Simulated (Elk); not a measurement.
Crystal: GaP.

```xyz
4
Lattice="1.9430 1.1218 6.4308 -1.9430 1.1218 6.4308 0.0000 -2.2436 6.4308" Properties=species:S:1:pos:R:3 pbc="T T T"
Ga    0.0000    0.0000   10.8930
Ga    0.0000    0.0000    8.3994
P     0.0000    0.0000   18.1853
P     0.0000    0.0000    1.1072
```

Measurements of this composition are mostly on another form, of space group No. 216.

Base run:

| Property | Result |
| --- | --- |
| Program | Elk 11.2.3 (patched build) |
| Functional | TB-mBJ |
| Potentials or basis | APW+lo |
| rgkmax | 8 |
| k mesh | 6 × 6 × 6 |
| Occupations | fermi-dirac, width 0.05 eV |
| Spin | no spin polarisation |

Its results: band gap on the k mesh 1.50 eV, indirect (least direct gap 1.73 eV).

Q: The run is repeated on the same cell with these changes: functional from TB-mBJ to LDA. What comes out?

A: Band gap on the k mesh 0.71 eV, indirect (least direct gap 0.96 eV).

Caveats: some core charge leaks from the spheres; this is a model potential without an energy functional, so only levels have meaning (some runs).

A k mesh can miss the band edges.

Wall-clock times with 4 atoms in the input: LDA band structure, 43 s; TB-mBJ band structure, 4.6 min. They ran on 4 threads of Arm Neoverse V2. Launch command: `OMP_NUM_THREADS=4 elk`. Each time covers all that its run computed. The hosts were shared with other jobs.
